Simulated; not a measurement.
## NbB2 under changes of volume

One of the cells (9.089 Å³/atom); the others are scaled copies at fixed shape and fractional positions:

```
CELL_PARAMETERS angstrom
3.08600 0.00000 0.00000
-1.54300 2.67255 0.00000
0.00000 0.00000 3.30600
ATOMIC_POSITIONS crystal
Nb 0.00000 0.00000 0.00000
B 0.66667 0.33333 0.50000
B 0.33333 0.66667 0.50000
```

```yaml
Program: an electronic-structure code
Functional: LDA
Potentials_or_basis: built-in PAW
Cutoff: "420 eV (not typed: the program's choice for these potentials)"
k_mesh: 10 × 10 × 8
Occupations: fermi-dirac, width 0.05 eV
Spin: no spin polarisation
```

| volume (Å³/atom) | energy over the lowest point (meV/atom) | pressure (GPa) |
| --- | --- | --- |
| 8.543 | 18.39 | 15.6 |
| 8.725 | ? | ? |
| 8.907 | 0.00 | 1.2 |
| 9.089 | 2.28 | -5.0 |
| 9.271 | 11.25 | -10.6 |
| 9.452 | 26.25 | -15.7 |
| 9.634 | 46.71 | -20.3 |

Question: What does the run at 8.725 Å³/atom give?

Answer: Energy over the lowest point 5.12 meV/atom; pressure 8.0 GPa.

Worked out: A Birch-Murnaghan fit of order 3 (a polynomial in V^(-2/3)) to the other rows has its minimum at 8.94 Å³/atom with B0 = V·E''(V) = 314 GPa and B' = 3.9 at fixed shape and positions, which overstates the stiffness. It gives 5.10 meV/atom at 8.725 Å³/atom, against the run's 5.12, and -dE/dV = 8.0 GPa, against 8.0.

Energies are extrapolated to zero smearing.

Caveats: the PAW data sets come from PBE, with cores solved anew for the run's functional, which leaves a small shift of forces and pressure.

Cost: 7 timed runs behind this (LDA single point; inputs of 3 atoms) took 1 to 1.2 s of wall time each (median 1 s), on 2 threads of Arm Neoverse V1. Launch command: `dft run input.yaml --threads 2 --pin off --max-ram 5632MiB --backend cpu --events-out ev --progress --plain --runs-dir out`. The hosts were shared with other jobs. The program was a development build.
